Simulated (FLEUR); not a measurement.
# CuCl2 (P4/mmm) in FLEUR: further runs

One crystal, CuCl2, is run at these levels: PBEsol+U; tasks: single point.

All numbers are computed with FLEUR MaX-R8.1 (later development tree); they aren't measurements. Logs are shortened: lines on timing, memory, paths and dates and some standing lists are left out, and cuts for length are marked.

## Step 1: The structure

It takes space group P4/mmm (No. 123, tetragonal). The conventional cell has a = 4.521 Å, b = 4.521 Å, c = 4.318 Å, α = 90.00°, β = 90.00°, γ = 90.00°. Cu (site symmetry 4/mmm) is surrounded by 4 Cl at 2.26 Å. Around Cl (site symmetry mmm) lie 2 Cu at 2.26 Å.

Measurements of this composition are mostly on another form, of space group No. 12.

## Step 2: Single point, PBEsol+U

inp.xml reads:

```xml
<?xml version="1.0" encoding="UTF-8" standalone="no"?>
<fleurInput fleurInputVersion="0.39">
   <comment>
      CuCl2                                                                                               
   </comment>
   <calculationSetup>
      <cutoffs Kmax="5.33" Gmax="16.5" GmaxXC="16.5" numbands="0"/>
      <scfLoop itmax="100" minDistance="0.0002" maxIterBroyd="50" imix="Anderson" alpha="0.05" precondParam="0.0" spinf="2.0" sdNocoIR="T"/>
      <coreElectrons ctail="T" frcor="F" kcrel="0" coretail_lmax="0"/>
      <xcFunctional name="PBEs" relativisticCorrections="F"/>
      <magnetism jspins="1"/>
      <soc l_soc="F" theta="0.0" phi="0.0" spav="F"/>
      <expertModes spex="0" secvar="F"/>
      <geometryOptimization l_f="F" forcealpha="1.0" forcemix="BFGS" epsdisp="0.00001" epsforce="0.00001"/>
      <ldaU l_linMix="F" mixParam="0.05" spinf="1.0"/>
   </calculationSetup>
   <cell>
      <bzIntegration valenceElectrons="33.0" mode="hist" fermiSmearingEnergy="0.00183747">
         <kPointListSelection listName="default-1"/>
         <!-- k-points included here -->
         <xi:include xmlns:xi="http://www.w3.org/2001/XInclude" href="kpts.xml"> </xi:include>
      </bzIntegration>
      <!-- symmetry operations included here -->
      <xi:include xmlns:xi="http://www.w3.org/2001/XInclude" href="sym.xml"> </xi:include>
      <bulkLattice scale="1.0">
         <bravaisMatrix>
            <row-1>    8.5427866257207405     0.0000000000000000     0.0000000000000000</row-1>
            <row-2>    0.0000000000000000     8.5427866257207405     0.0000000000000000</row-2>
            <row-3>    0.0000000000000000     0.0000000000000000     8.1592931648989158</row-3>
         </bravaisMatrix>
      </bulkLattice>
   </cell>
   <atomSpecies>
      <species name="Copper (Cu)" element="Cu" atomicNumber="29">
         <mtSphere radius="2.08" gridPoints="695" logIncrement="0.018"/>
         <atomicCutoffs lmax="8" lnonsphr="8"/>
         <electronConfig flipSpins="F">
            <coreConfig>(1s1/2) (2s1/2) (2p1/2) (2p3/2)</coreConfig>
            <valenceConfig>(3s1/2) (3p1/2) (3p3/2) (4s1/2) (3d3/2) (3d5/2)</valenceConfig>
            <stateOccupation state="(4s1/2)" spinUp="0.500000" spinDown="0.500000"/>
         </electronConfig>
         <energyParameters s="4" p="4" d="3" f="4"/>
         <ldaU l="2" U="0.0" J="0.0" l_amf="F"/>
         <lo type="SCLO" l="0" n="3" eDeriv="0"/>
         <lo type="SCLO" l="1" n="3" eDeriv="0"/>
         <lo type="SCLO" l="1" n="3" eDeriv="1"/>
         <lo type="SCLO" l="3" n="4" eDeriv="2"/>
      </species>
      <species name="Chlorine (Cl)" element="Cl" atomicNumber="17">
         <mtSphere radius="1.84" gridPoints="613" logIncrement="0.019"/>
         <atomicCutoffs lmax="8" lnonsphr="8"/>
         <electronConfig flipSpins="F">
            <coreConfig>(1s1/2) (2s1/2) (2p1/2) (2p3/2)</coreConfig>
            <valenceConfig>(3s1/2) (3p1/2) (3p3/2)</valenceConfig>
            <stateOccupation state="(3p1/2)" spinUp="0.833333" spinDown="0.833333"/>
            <stateOccupation state="(3p3/2)" spinUp="1.666667" spinDown="1.666667"/>
         </electronConfig>
         <energyParameters s="3" p="3" d="3" f="4"/>
         <lo type="SCLO" l="0" n="3" eDeriv="2"/>
         <lo type="SCLO" l="1" n="3" eDeriv="2"/>
         <lo type="SCLO" l="2" n="3" eDeriv="2"/>
         <lo type="SCLO" l="3" n="4" eDeriv="2"/>
      </species>
   </atomSpecies>
   <atomGroups>
      <atomGroup species="Copper (Cu)">
         <relPos label="                   1">.0000000000 .0000000000 .0000000000</relPos>
         <force calculate="T" relaxXYZ="TTT"/>
      </atomGroup>
      <atomGroup species="Chlorine (Cl)">
         <relPos label="                   2">.0000000000 1.000/2.000 .0000000000</relPos>
         <relPos label="                   3">1.000/2.000 .0000000000 .0000000000</relPos>
         <force calculate="T" relaxXYZ="TTT"/>
      </atomGroup>
   </atomGroups>
   <output dos="F" band="F" slice="F">
      <checks vchk="F" cdinf="F"/>
      <bandDOS minEnergy="-.5*Htr" maxEnergy="0.5*Htr" sigma="0.015" storeEVData="T"/>
      <vacuumDOS vacdos="F" integ="F" star="F" nstars="0" locx1="0.0" locy1="0.0" locx2="0.0" locy2="0.0" nstm="0" tworkf="0.0"/>
      <unfoldingBand unfoldBand="F" supercellX="1" supercellY="1" supercellZ="1"/>
      <plotting iplot="0" polar="F">
         <plot TwoD="T" vec1="  1.0  0.0  0.0" vec2="  0.0  1.0  0.0" vec3="  0.0  0.0  1.0" zero="  0.0  0.0  0.0" file="plot"/>
      </plotting>
      <chargeDensitySlicing numkpt="0" minEigenval="0.0" maxEigenval="0.0" nnne="0" pallst="F"/>
      <specialOutput eonly="F"/>
      <moessbauerParams electricFieldGradient="T" isomerShift="T" coreHyperfine="T" valenceHyperfine="T"/>
      <magneticCircularDichroism mcd="F" energyLo="-10.0" energyUp="0.0"/>
   </output>
  <!-- We include the file relax.xml here to enable relaxations (see documentation) -->
  <xi:include xmlns:xi="http://www.w3.org/2001/XInclude" href="relax.xml"> <xi:fallback/> </xi:include>
</fleurInput>
```

crystal.txt reads:

```
CuCl2
&input cartesian=F /
4.5206480000  0.0000000000  0.0000000000
0.0000000000  4.5206480000  0.0000000000
0.0000000000  0.0000000000  4.3177120000
1.8897261246
1.0 1.0 1.0

3
29 0.0000000000  0.0000000000  0.0000000000
17 0.0000000000  0.5000000000  0.0000000000
17 0.5000000000  0.0000000000  0.0000000000

&kpt div1=5 div2=5 div3=5 gamma=T /
```

Potentials or basis: all-electron, FLAPW.

Started as:

```bash
> inpgen -f crystal.txt -profile fastHighL
> # inp.xml edited to the form shown
> fleur_MPI
```

The program printed:

```text
Welcome to FLEUR        (www.flapw.de)
      MaX-Release 8.1          (www.max-centre.eu)

 ========== k-point set info ==========
 Selected k-point list: default-1
 k-point list type: mesh
 5 x 5 x 5
 Number of k points: 18

 ------------Calculation Setup---------------------------
 Number of MPI-tasks      :            1
 Number of PE/node        :            1
 Number of OMP-threads    :            1
 Most efficient MPI parallelization for:
           1           2           3           6           9          18
 Additional eigenvalue parallelization possible
 Number of basis functions:         1622
 Approximate size of matrices (H+S) per k-point:         0.039 GB
 --------------------------------------------------------
 no density matrix found ... skipping LDA+U
 Reset of history
 Iteration:     1   Distance:      22.02012964 me/bohr^3
 Iteration:     2   Distance:      16.51768835 me/bohr^3
 Iteration:     3   Distance:      12.94443981 me/bohr^3
 Iteration:     4   Distance:       8.47985291 me/bohr^3
 Iteration:     5   Distance:       8.20747268 me/bohr^3
 Iteration:     6   Distance:       8.02259454 me/bohr^3
 Iteration:     7   Distance:       8.69669283 me/bohr^3
 Iteration:     8   Distance:       4.60749488 me/bohr^3
 Iteration:     9   Distance:       2.14674986 me/bohr^3
 Iteration:    10   Distance:       0.94453676 me/bohr^3
 Iteration:    11   Distance:       0.29888927 me/bohr^3
 Iteration:    12   Distance:       0.35354894 me/bohr^3
 Iteration:    13   Distance:       0.08506376 me/bohr^3
 Iteration:    14   Distance:       0.02201312 me/bohr^3
 Iteration:    15   Distance:       0.01131532 me/bohr^3
 Iteration:    16   Distance:       0.00262403 me/bohr^3
 Iteration:    17   Distance:       0.00085240 me/bohr^3
 Iteration:    18   Distance:       0.00011502 me/bohr^3

 ********************************************************************
 Run finished successfully
 Stop message:
   all done
 ********************************************************************
```

Run time: 3.9 min. Hardware: 1 thread of Intel Xeon 6975P-C (Granite Rapids), shared host; peak memory 0.16 GiB.

What came out:

```yaml
Free_energy: -70078.8961 eV
Band_gap_on_the_k_mesh: none (metal or under the smearing width)
Valence_electrons_inside_the_program's_atomic_spheres: Cu 17.44; Cl 4.46 (radii Cu 2.08, Cl 1.84 bohr)
```

Eigenvalues of the final occupation matrices:
| site | spin | trace | eigenvalues |
| --- | --- | --- | --- |
| atom type 1 | 1 | 8.99 | 1.52 1.85 1.87 1.87 1.87 |

Core levels (eV from the Fermi level):
```tsv
atom	levels
1 Cu	1s1/2 -8838.1, 2s1/2 -1058.6, 2p1/2 -927.3, 2p3/2 -906.8
2 Cl	1s1/2 -2739.1, 2s1/2 -244.7, 2p1/2 -185.1, 2p3/2 -183.4
3 Cl	1s1/2 -2739.1, 2s1/2 -244.7, 2p1/2 -185.1, 2p3/2 -183.4
```

Caveat: an odd number of electrons without spin polarisation forces a metal; a magnetic or distorted state may lie lower; the run has no spin polarisation; U without spin polarisation on a metal has little footing.

## Step 3: Single point, PBEsol+U

inp.xml: that of step 2 with these lines changed.

```diff
@@ -42,3 +42,3 @@
          <energyParameters s="4" p="4" d="3" f="4"/>
-         <ldaU l="2" U="0.0" J="0.0" l_amf="F"/>
+         <ldaU l="2" U="2" J="0.0" l_amf="F"/>
          <lo type="SCLO" l="0" n="3" eDeriv="0"/>
```

crystal.txt is that of step 2.

Potentials or basis: all-electron, FLAPW.

Started as:

```bash
> inpgen -f crystal.txt -profile fastHighL
> # inp.xml edited to the form shown
> fleur_MPI
```

It took 4 min on 1 thread of Intel Xeon 6975P-C (Granite Rapids), shared host; peak memory 0.16 GiB.

It converged, with:

| Property | Result |
| --- | --- |
| Free energy | -70078.0449 eV |
| Band gap on the k mesh | none (metal or under the smearing width) |
| Valence electrons inside the program's atomic spheres | Cu 17.47; Cl 4.46 (radii Cu 2.08, Cl 1.84 bohr) |

Levels at points of the mesh, in eV from the Fermi level:
| k point | band 15 | band 16 | band 17 | band 18 | band 19 | band 20 |
| --- | --- | --- | --- | --- | --- | --- |
| (0.00, 0.00, 0.00) | -0.90 | -0.77 | -0.77 | 2.61 | 6.23 | 9.24 |

Eigenvalues of the final occupation matrices:
```
       site  spin  trace               eigenvalues
atom type 1     1   9.02  1.53 1.85 1.88 1.88 1.88
```

Core levels (eV from the Fermi level):
| atom | levels |
| --- | --- |
| 1 Cu | 1s1/2 -8837.6, 2s1/2 -1058.0, 2p1/2 -926.7, 2p3/2 -906.3 |
| 2 Cl | 1s1/2 -2739.0, 2s1/2 -244.7, 2p1/2 -185.1, 2p3/2 -183.4 |
| 3 Cl | 1s1/2 -2739.0, 2s1/2 -244.7, 2p1/2 -185.1, 2p3/2 -183.4 |

Caveat: an odd number of electrons without spin polarisation forces a metal; a magnetic or distorted state may lie lower; the run has no spin polarisation; U without spin polarisation on a metal has little footing.

## Step 4: Single point, PBEsol+U

inp.xml: that of step 3 with these lines changed.

```diff
@@ -42,3 +42,3 @@
          <energyParameters s="4" p="4" d="3" f="4"/>
-         <ldaU l="2" U="2" J="0.0" l_amf="F"/>
+         <ldaU l="2" U="3" J="0.0" l_amf="F"/>
          <lo type="SCLO" l="0" n="3" eDeriv="0"/>
```

crystal.txt is that of step 3.

Started as:

```bash
> inpgen -f crystal.txt -profile fastHighL
> # inp.xml edited to the form shown
> fleur_MPI
```

It took 3.9 min on 1 thread of Intel Xeon 6975P-C (Granite Rapids), shared host; peak memory 0.16 GiB.

It converged, with:

| Property | Result |
| --- | --- |
| Free energy | -70077.6293 eV |
| Band gap on the k mesh | none (metal or under the smearing width) |
| Valence electrons inside the program's atomic spheres | Cu 17.48; Cl 4.46 (radii Cu 2.08, Cl 1.84 bohr) |

Levels at points of the mesh, in eV from the Fermi level:
| k point | band 14 | band 15 | band 16 | band 17 | band 18 | band 19 | band 20 | band 21 |
| --- | --- | --- | --- | --- | --- | --- | --- | --- |
| (0.00, 0.00, 0.00) | -2.07 | -0.90 | -0.76 | -0.76 | 2.66 | 6.24 | 9.25 | 10.08 |

Eigenvalues of the final occupation matrices:
```csv
site,spin,trace,eigenvalues
atom type 1,1,9.04,1.54 1.86 1.88 1.88 1.88
```

Core levels (eV from the Fermi level):
```csv
atom,levels
1 Cu,"1s1/2 -8837.3, 2s1/2 -1057.7, 2p1/2 -926.5, 2p3/2 -906.0"
2 Cl,"1s1/2 -2739.0, 2s1/2 -244.7, 2p1/2 -185.1, 2p3/2 -183.4"
3 Cl,"1s1/2 -2739.0, 2s1/2 -244.7, 2p1/2 -185.1, 2p3/2 -183.4"
```

Caveat: an odd number of electrons without spin polarisation forces a metal; a magnetic or distorted state may lie lower; the run has no spin polarisation; U without spin polarisation on a metal has little footing.

## Step 5: Single point, PBEsol+U

inp.xml: that of step 4 with these lines changed.

```diff
@@ -42,3 +42,3 @@
          <energyParameters s="4" p="4" d="3" f="4"/>
-         <ldaU l="2" U="3" J="0.0" l_amf="F"/>
+         <ldaU l="2" U="4" J="0.0" l_amf="F"/>
          <lo type="SCLO" l="0" n="3" eDeriv="0"/>
```

crystal.txt is that of step 4.

Potentials or basis: all-electron, FLAPW.

Started as:

```bash
> inpgen -f crystal.txt -profile fastHighL
> # inp.xml edited to the form shown
> fleur_MPI
```

The program printed:

```text
Welcome to FLEUR        (www.flapw.de)
      MaX-Release 8.1          (www.max-centre.eu)

 ========== k-point set info ==========
 Selected k-point list: default-1
 k-point list type: mesh
 5 x 5 x 5
 Number of k points: 18

 ------------Calculation Setup---------------------------
 Number of MPI-tasks      :            1
 Number of PE/node        :            1
 Number of OMP-threads    :            1
 Most efficient MPI parallelization for:
           1           2           3           6           9          18
 Additional eigenvalue parallelization possible
 Number of basis functions:         1622
 Approximate size of matrices (H+S) per k-point:         0.039 GB
 --------------------------------------------------------
 no density matrix found ... skipping LDA+U
 Reset of history
 Iteration:     1   Distance:      22.02012964 me/bohr^3
 Iteration:     2   Distance:      15.01475705 me/bohr^3
 Iteration:     3   Distance:      12.40784377 me/bohr^3
 Iteration:     4   Distance:       8.64956270 me/bohr^3
 Iteration:     5   Distance:       8.95210769 me/bohr^3
 Iteration:     6   Distance:       9.63220916 me/bohr^3
 Iteration:     7   Distance:       9.59602114 me/bohr^3
 Iteration:     8   Distance:       3.20956262 me/bohr^3
 Iteration:     9   Distance:       4.54894854 me/bohr^3
 Iteration:    10   Distance:       3.16522209 me/bohr^3
 Iteration:    11   Distance:       0.24539314 me/bohr^3
 Iteration:    12   Distance:       0.22169140 me/bohr^3
 Iteration:    13   Distance:       0.38019306 me/bohr^3
 Iteration:    14   Distance:       0.01593709 me/bohr^3
 Iteration:    15   Distance:       0.01282824 me/bohr^3
 Iteration:    16   Distance:       0.00125481 me/bohr^3
 Iteration:    17   Distance:       0.00115182 me/bohr^3
 Iteration:    18   Distance:       0.00005199 me/bohr^3

 ********************************************************************
 Run finished successfully
 Stop message:
   all done
 ********************************************************************
```

Wall time 3.9 min (1 thread of Intel Xeon 6975P-C (Granite Rapids), shared host); peak memory 0.16 GiB.

What came out:

| Property | Result |
| --- | --- |
| Free energy | -70077.2203 eV |
| Band gap on the k mesh | none (metal or under the smearing width) |
| Valence electrons inside the program's atomic spheres | Cu 17.49; Cl 4.46 (radii Cu 2.08, Cl 1.84 bohr) |

Levels at points of the mesh, in eV from the Fermi level:
| k point | band 15 | band 16 | band 17 | band 18 | band 19 | band 20 |
| --- | --- | --- | --- | --- | --- | --- |
| (0.00, 0.00, 0.00) | -0.89 | -0.75 | -0.75 | 2.72 | 6.25 | 9.26 |

Eigenvalues of the final occupation matrices:
| site | spin | trace | eigenvalues |
| --- | --- | --- | --- |
| atom type 1 | 1 | 9.06 | 1.55 1.86 1.88 1.88 1.88 |

Core levels (eV from the Fermi level):
```tsv
atom	levels
1 Cu	1s1/2 -8837.0, 2s1/2 -1057.4, 2p1/2 -926.2, 2p3/2 -905.7
2 Cl	1s1/2 -2739.0, 2s1/2 -244.7, 2p1/2 -185.1, 2p3/2 -183.4
3 Cl	1s1/2 -2739.0, 2s1/2 -244.7, 2p1/2 -185.1, 2p3/2 -183.4
```

Caveat: an odd number of electrons without spin polarisation forces a metal; a magnetic or distorted state may lie lower; the run has no spin polarisation; U without spin polarisation on a metal has little footing.

## Step 6: Summary

```tsv
U	gap on the mesh (eV)
Cu d U = 0.0 eV	none
Cu d U = 2 eV	none
Cu d U = 3 eV	none
Cu d U = 4 eV	none
```

Alike in all rows: task single point; level PBEsol+U; potentials or basis all-electron, FLAPW; no spin polarisation; cell as given; k mesh 5 × 5 × 5; smearing fermi-dirac 0.05 eV; kmax 5.33 1/bohr.

Every run on the cell as given and a fine mesh finds a metal.

Caveats: an odd number of electrons without spin polarisation forces a metal; a magnetic or distorted state may lie lower; the run has no spin polarisation; U without spin polarisation on a metal has little footing.

Compare energies only between runs with the same functional and basis.
